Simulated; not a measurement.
# ZrS2: ab initio molecular dynamics

The task, for ZrS2: run short molecular dynamics at set temperatures.

Program: an electronic-structure code. Level of theory: DFT PBEsol, scalar-relativistic, plane waves, PAW. These are calculated values, not measurements.

## 1. The system as given

Symmetry: P-3m1, No. 164, trigonal system. The conventional cell has a = 3.630 Å, b = 3.630 Å, c = 5.850 Å, α = 90.00°, β = 90.00°, γ = 120.00°. Zr (site symmetry -3m) has 6 S at 2.55 Å as nearest neighbours. S (site symmetry 3m) has 3 Zr at 2.55 Å as nearest neighbours.

Structure file:

```
CELL_PARAMETERS angstrom
-3.63000 0.00000 5.85000
3.63000 6.28734 0.00000
-5.44500 3.14367 -5.85000
ATOMIC_POSITIONS crystal
Zr 0.66667 0.16667 0.66667
Zr 0.00000 0.00000 0.00000
Zr 0.33333 0.33333 0.33333
Zr 0.66667 0.66667 0.66667
Zr 0.00000 0.50000 0.00000
Zr 0.33333 0.83333 0.33333
S 0.94391 0.48598 0.69471
S 0.27724 0.31931 0.02804
S 0.61058 0.65264 0.36138
S 0.94391 0.98598 0.69471
S 0.27724 0.81931 0.02804
S 0.61058 0.15264 0.36138
S 0.05609 0.51402 0.30529
S 0.38942 0.34736 0.63862
S 0.72276 0.68069 0.97196
S 0.05609 0.01402 0.30529
S 0.38942 0.84736 0.63862
S 0.72276 0.18069 0.97196
```

The cell is taken as given, not relaxed at this level.

## 2. Reference: the perfect supercell

input.yaml

```yaml
crystal:
  lattice:
    - [-3.6299990406, 0.0, 5.85]
    - [3.6299990406, 6.2873427697, 0.0]
    - [-5.4449985608, 3.1436713848, -5.85]
  atoms:
    - { symbol: Zr, position: [0.6666666667, 0.1666666667, 0.6666666667] }
    - { symbol: Zr, position: [0.0, 0.0, 0.0] }
    - { symbol: Zr, position: [0.3333333333, 0.3333333333, 0.3333333333] }
    - { symbol: Zr, position: [0.6666666667, 0.6666666667, 0.6666666667] }
    - { symbol: Zr, position: [0.0, 0.5, 0.0] }
    - { symbol: Zr, position: [0.3333333333, 0.8333333333, 0.3333333333] }
    - { symbol: S, position: [0.9439111111, 0.4859777778, 0.6947111111] }
    - { symbol: S, position: [0.2772444444, 0.3193111111, 0.0280444444] }
    - { symbol: S, position: [0.6105777778, 0.6526444444, 0.3613777778] }
    - { symbol: S, position: [0.9439111111, 0.9859777778, 0.6947111111] }
    - { symbol: S, position: [0.2772444444, 0.8193111111, 0.0280444444] }
    - { symbol: S, position: [0.6105777778, 0.1526444444, 0.3613777778] }
    - { symbol: S, position: [0.0560888889, 0.5140222222, 0.3052888889] }
    - { symbol: S, position: [0.3894222222, 0.3473555556, 0.6386222222] }
    - { symbol: S, position: [0.7227555556, 0.6806888889, 0.9719555556] }
    - { symbol: S, position: [0.0560888889, 0.0140222222, 0.3052888889] }
    - { symbol: S, position: [0.3894222222, 0.8473555556, 0.6386222222] }
    - { symbol: S, position: [0.7227555556, 0.1806888889, 0.9719555556] }
  symmetry: { detect: false }
basis:
  ecutwfc: 420
kpoints:
  mp_grid: { grid: [2, 2, 2], shift: [0.5, 0.5, 0.5] }
hamiltonian:
  xc: pbesol
scf:
  occupations: { method: gaussian, width: 0.1 }
output:
  forces: true
  stress: true
  eigenvalues: true
```

Launch:

```console
dft run input.yaml --threads 4 --pin off --max-ram 5120MiB --backend cpu --events-out ev --progress --plain --runs-dir out
```

Log (excerpt; [...] marks lines left out):

```text
Warning: RAYON_NUM_THREADS=4 ignored (pool sized by the plan → 4); use --threads N
[...]
Pseudopotentials: kind: paw
Pseudopotential: Zr, paw, valence charge 12, recommended cutoff 420 eV (normal), Zr.paw
Pseudopotential: S, paw, valence charge 6, recommended cutoff 420 eV (normal), S.paw
Functional definition: PBEsol
[...]
Crystal: 18 atoms, lattice volume = 400.544 Å³
Basis set: ecut = 420 eV, 7837 PW (Γ), exchange–correlation on 96×100×120 points (8 copies of the dense FFT grid, shifted against one another)
Bands: 90, of which v1, the nominal top of the filled ones, is band 72 counted from 1 (71 counted from 0)
Symmetry: 1 space group operations
k-points: 4 of 8 (time reversal used)
[...]
SCF iter   1: F=—  HF=-35419.196881 eV  |F-HF|=—  |Δ(HF+E_count)|=         —  Δρ=6.18e-3  dr2=3.28e-1  ethr=1.77e-3  ⟨swp⟩=6.5  Hψ=1457  notcnv=0
[...]
SCF iter   7: F=-35419.132000 eV  HF=-35419.132000 eV  |F-HF|=2.50e-8  |Δ(HF+E_count)|=   6.98e-7  Δρ=2.15e-6  dr2=3.76e-8  ethr=6.94e-11  ⟨swp⟩=9.2  Hψ=1263  notcnv=0
[...]
SCF converged after 7 iterations
Free energy (F): -35419.132000 eV
[...]
E sigma→0 (E₀):  -35419.132000 eV
Fermi energy:    7.717104 eV
[...]
--- Forces (eV/Å), atoms counted from 1 ---
  atom   1  Zr    -0.00000026     0.00000173    -0.00000688
  atom   2  Zr     0.00000533    -0.00000138     0.00000030
  atom   3  Zr    -0.00000271     0.00000170     0.00000704
  atom   4  Zr    -0.00000265    -0.00000035    -0.00000667
  atom   5  Zr     0.00000337    -0.00000352     0.00000009
  atom   6  Zr    -0.00000357     0.00000199     0.00000804
  atom   7  S      0.01392159    -0.01223203    -0.05330631
  atom   8  S      0.01389165    -0.01223089    -0.05329719
[...]
--- Stress (GPa, compression-positive) ---
       -0.518788      -0.230340       0.063252
       -0.230340      -0.922026       0.068505
        0.063252       0.068505      -0.299628
  P = ⅓ Tr σ = -0.5801 GPa (-5.801 kbar)
--- Band table (eV) ---
[...]
```

It took 5 s on 4 threads of Arm Neoverse V1, shared host; peak memory 0.9 GiB.

## 3. Molecular dynamics, 1800 K

30 steps of 3 fs with a Nosé–Hoover thermostat, velocities drawn for 1800 K, at 1.06 times the reference volume.

input.yaml, as its differences from that of step 2:

```diff
@@ -2,5 +2,5 @@
   lattice:
-    - [-3.6299990406, 0.0, 5.85]
-    - [3.6299990406, 6.2873427697, 0.0]
-    - [-5.4449985608, 3.1436713848, -5.85]
+    - [-3.7011935671, 0.0, 5.9647350112]
+    - [3.7011935671, 6.4106553069, 0.0]
+    - [-5.5517903507, 3.2053276535, -5.9647350112]
   atoms:
@@ -24,3 +24,2 @@
     - { symbol: S, position: [0.7227555556, 0.1806888889, 0.9719555556] }
-  symmetry: { detect: false }
 basis:
@@ -32,3 +31,5 @@
 scf:
-  occupations: { method: gaussian, width: 0.1 }
+  occupations: { method: fermi_dirac, width: 0.1551 }
+  lower_state_search: "off"
+  convergence: { dr2_threshold: 1.0e-07 }
 output:
@@ -36,2 +37,8 @@
   stress: true
-  eigenvalues: true
+md:
+  timestep: 3.0
+  n_steps: 30
+  ensemble: nvt_nose_hoover
+  temperature: 1800.0
+  initial_velocities: maxwell_boltzmann
+  seed: 42452
```

Launch:

```console
dft run input.yaml --threads 4 --pin off --max-ram 5120MiB --backend cpu --events-out ev --progress --plain --runs-dir out
```

Log (excerpt; [...] marks lines left out):

```text
Warning: md: disabling space-group detection — thermal motion breaks the input geometry's symmetry, so no spatial operation reduces the k-mesh or symmetrises the density; time reversal is kept, so that k and −k are solved as one point where they differ and the mesh holds both, and exact [...]
Warning: output.stress: scf.convergence.dr2_threshold = 1e-7 eV (the SCF's general default) is looser than the 1.8e-9 eV advised for a printed stress (1e-10 eV for each atom of the cell: 18). What an SCF threshold leaves in a stress goes as its square root, and in the free energy as the [...]
Warning: RAYON_NUM_THREADS=4 ignored (pool sized by the plan → 4); use --threads N
band count auto-derived: 94 (N_el = 144.0; filled up to band 72; 90 by the electrons, moments and atoms)
[...]
[... 4 set-up lines as earlier in the session ...]
[...]
Crystal: 18 atoms, lattice volume = 424.577 Å³
Basis set: ecut = 420 eV, 8333 PW (Γ), exchange–correlation on 96×100×120 points (8 copies of the dense FFT grid, shifted against one another)
Bands: 94, of which v1, the nominal top of the filled ones, is band 72 counted from 1 (71 counted from 0)
[... 1 set-up line as earlier in the session ...]
k-points: 4 of 8 (time reversal used)
[...]
SCF iter   1: F=—  HF=-35418.732005 eV  |F-HF|=—  |Δ(HF+E_count)|=         —  Δρ=6.16e-3  dr2=3.68e-1  ethr=1.77e-3  ⟨swp⟩=6.0  Hψ=1510  notcnv=0
[...]
md step     0: t =     0.00 fs  T =  1800.0 K  F+E_penalty+E_count = -35418.66271261 eV  E_kin = 3.955356 eV  conserved = -35414.70735664 eV  P_inst = -4.4885 GPa  (7 SCF iters)
[...]
md step     1: t =     3.00 fs  T =  1794.4 K  F+E_penalty+E_count = -35418.65070588 eV  E_kin = 3.942975 eV  conserved = -35414.70773412 eV  P_inst = -4.1612 GPa  (7 SCF iters)
[...]
SCF iter   1: F=—  HF=-35418.535651 eV  |F-HF|=—  |Δ(HF+E_count)|=         —  Δρ=2.23e-3  dr2=3.18e-2  ethr=2.32e-5  ⟨swp⟩=1.5  Hψ=1968  notcnv=0
[...]
```

## 4. The output, continued: dynamics (nvt_nose_hoover) at 1800 K, volume x 1.06

The log, continued (excerpt; [...] marks lines left out):

```text
SCF iter   2: F=—  HF=-35418.529121 eV  |F-HF|=—  |Δ(HF+E_count)|=   6.53e-3  Δρ=1.13e-3  dr2=6.22e-3  ethr=2.21e-5  ⟨swp⟩=2.0  Hψ=520  notcnv=0
[...]
md step     2: t =     6.00 fs  T =  1738.3 K  F+E_penalty+E_count = -35418.52756311 eV  E_kin = 3.819834 eV  conserved = -35414.70778045 eV  P_inst = -3.6819 GPa  (8 SCF iters)
[...]
md step     9: t =    27.00 fs  T =   643.3 K  F+E_penalty+E_count = -35416.08735064 eV  E_kin = 1.413699 eV  conserved = -35414.69392308 eV  P_inst = 1.3083 GPa  (3 SCF iters)
[...]
md step    16: t =    48.00 fs  T =   873.3 K  F+E_penalty+E_count = -35416.50786324 eV  E_kin = 1.918988 eV  conserved = -35414.70208417 eV  P_inst = 2.1171 GPa  (4 SCF iters)
[...]
md step    23: t =    69.00 fs  T =  1042.2 K  F+E_penalty+E_count = -35416.63152942 eV  E_kin = 2.290135 eV  conserved = -35414.69894724 eV  P_inst = -0.3369 GPa  (4 SCF iters)
[...]
E sigma→0 (E₀):  -35416.558047 eV
Entropy (-TS):   -0.057714 eV (-3.206 meV/atom)
Fermi energy:    7.055777 eV
[...]
--- Forces (eV/Å), atoms counted from 1 ---
  atom   1  Zr    -1.39180913     0.66289811    -0.03702953
  atom   2  Zr     2.19990889     0.06194378     0.45886334
  atom   3  Zr    -0.08834409     0.07283822    -0.36971960
  atom   4  Zr    -0.44850840    -0.26250586     1.68657809
  atom   5  Zr    -1.06632755    -1.76624394     0.17436959
  atom   6  Zr    -0.99377327    -0.14550151    -0.35681966
  atom   7  S     -0.44713664    -0.50167482    -1.84544420
  atom   8  S      0.93373467    -0.12675479    -0.27672756
[...]
--- Stress (GPa, compression-positive) ---
       -3.639966       0.154678      -0.849471
        0.154678      -5.337869      -2.337469
       -0.849471      -2.337469      -4.002618
  P = ⅓ Tr σ = -4.3268 GPa (-43.268 kbar)
--- MD trajectory: 30 steps, t = 0.0 → 90.0 fs ---
  final state: T = 1172.5 K   F+E_penalty+E_count = -35416.58690376 eV   E_kin = 2.576559 eV
  conserved energy: peak-to-peak 1.386e-2 eV (7.699e-4 eV/atom) over 90.0 fs
```

Run time: 2.4 min. Hardware: 4 threads of Arm Neoverse V1, shared host; peak memory 1.1 GiB.

## 5. Along the run

Step by step (energy changes from step 0; pressure with its kinetic part):

```csv
time (fs),T (K),potential (meV/atom),conserved (meV/atom),pressure (GPa)
0.0,1800,0.0,0.00,-4.5
3.0,1794,0.7,-0.02,-4.2
6.0,1738,7.5,-0.02,-3.7
9.0,1633,20.4,0.01,-3.1
12.0,1483,38.8,0.08,-2.4
15.0,1301,61.3,0.21,-1.6
18.0,1104,85.7,0.38,-0.8
21.0,914,109.2,0.56,0.0
24.0,755,129.0,0.70,0.7
27.0,643,143.1,0.75,1.3
30.0,585,150.5,0.71,1.8
33.0,576,152.0,0.62,2.1
36.0,606,148.8,0.52,2.3
39.0,662,142.6,0.43,2.4
42.0,731,134.9,0.37,2.4
45.0,804,127.0,0.32,2.3
48.0,873,119.7,0.29,2.1
51.0,933,113.8,0.28,1.9
54.0,980,109.7,0.28,1.6
57.0,1013,107.6,0.30,1.3
60.0,1032,107.3,0.33,0.9
63.0,1040,108.4,0.37,0.5
66.0,1042,110.5,0.42,0.1
69.0,1042,112.8,0.47,-0.3
72.0,1046,114.8,0.50,-0.8
75.0,1055,116.1,0.51,-1.3
78.0,1073,116.6,0.50,-1.8
81.0,1096,116.3,0.49,-2.4
84.0,1123,115.7,0.46,-2.8
87.0,1150,115.3,0.44,-3.3
90.0,1172,115.3,0.43,-3.6
```

Frames as positions (Å) and forces (eV/Å):

```xyz
18
Lattice="-3.701 0.000 5.965 3.701 6.411 0.000 -5.552 3.205 -5.965" Properties=species:S:1:pos:R:3:forces:R:3 pbc="T T T" time_fs=60.0 T_K=1032
Zr   -5.366    3.189    0.133   -2.273    0.517   -0.399
Zr   -0.121    0.111   -0.116    1.277    0.219   -0.371
Zr   -2.005    3.253    0.180    1.172   -0.446   -0.339
Zr   -3.685    6.387   -0.355    0.259    0.433    0.751
Zr    2.081    3.359    0.077   -1.244   -2.406   -0.156
Zr    0.190    6.378    0.055   -2.017   -0.273   -0.281
S    -5.375    5.411    1.480   -0.296   -0.064   -0.712
S    -0.267    2.002    1.373    0.666    0.180    0.840
S    -2.103    5.297    1.325    0.389    1.126    0.754
S    -3.868    8.531    1.074    0.536   -0.641    0.994
S     1.767    5.236    1.531    0.714    0.720    0.575
S    -4.003    1.946    1.644    1.309    0.052    0.112
S     0.040    4.201   -1.189   -0.495    0.127   -0.354
S    -3.655    4.129   -1.532   -0.379    0.073    0.093
S    -5.713    7.356   -1.593    0.411    0.576   -0.296
S    -2.034    1.211   -1.419    0.203   -0.603   -0.288
S    -1.705    7.539   -1.317   -0.179   -0.487   -0.748
S    -7.380    4.156   -1.305   -0.054    0.897   -0.175
18
Lattice="-3.701 0.000 5.965 3.701 6.411 0.000 -5.552 3.205 -5.965" Properties=species:S:1:pos:R:3:forces:R:3 pbc="T T T" time_fs=90.0 T_K=1172
Zr   -5.485    3.166    0.179   -1.392    0.663   -0.037
Zr   -0.117    0.159   -0.200    2.200    0.062    0.459
Zr   -1.931    3.259    0.284   -0.088    0.073   -0.370
Zr   -3.577    6.437   -0.565   -0.449   -0.263    1.687
Zr    2.042    3.367    0.158   -1.066   -1.766    0.174
Zr    0.066    6.341    0.118   -0.994   -0.146   -0.357
S    -5.502    5.397    1.633   -0.447   -0.502   -1.845
S    -0.211    2.035    1.529    0.934   -0.127   -0.277
S    -2.079    5.531    1.363    0.194   -0.304   -0.238
S    -3.803    8.487    1.328    0.447   -0.163   -1.130
S     1.986    5.411    1.482   -0.427   -0.185    0.058
S    -3.736    2.047    1.650   -0.316   -0.241   -0.642
S    -0.197    4.045   -1.256    1.338    0.897    0.231
S    -3.786    4.027   -1.522    0.297    0.623    0.838
S    -5.709    7.466   -1.491    0.218    0.076   -0.534
S    -2.007    1.065   -1.403   -0.301    0.290   -0.113
S    -1.631    7.325   -1.621   -0.011    0.547    0.556
S    -7.349    4.028   -1.623   -0.136    0.467    1.540
```

Pair distribution functions g(r) over the second half, up to half the cell's height:

```csv
r (Å),S-Zr,S-S
2.25,0.0,0.0
2.35,2.3,0.0
2.45,6.5,0.0
2.55,7.5,0.0
2.65,5.1,0.0
2.75,2.1,0.0
2.85,1.1,0.0
2.95,0.4,0.0
3.05,0.5,0.1
3.15,0.1,0.1
```

## 6. What came out

| quantity | value |
| --- | --- |
| mean temperature, second half (1800 K run) | 1030 K, spread 93 K |
| mean pressure, second half (1800 K run) | -0.4 GPa |
| mean potential energy above the perfect cell (1800 K run) | 140 meV/atom |
| mean square move, first to last frame (1800 K run) | S 0.05, Zr 0.12 Å² |
| largest change of the conserved energy (1800 K run) | 0.75 meV/atom |

In words: Over the second half of the 1800 K run the temperature averages 1030 K, with a standard deviation of 93 K. The conserved energy moves by 0.75 meV/atom, 0.3 % of the kinetic energy at the starting temperature, which is small. Among the stored frames no atom gets farther than 0.6 Å from its first place (drift of the whole removed), against a shortest distance of 2.60 Å, so within this short run the atoms stay near their sites. The trajectories are far too short for converged averages.
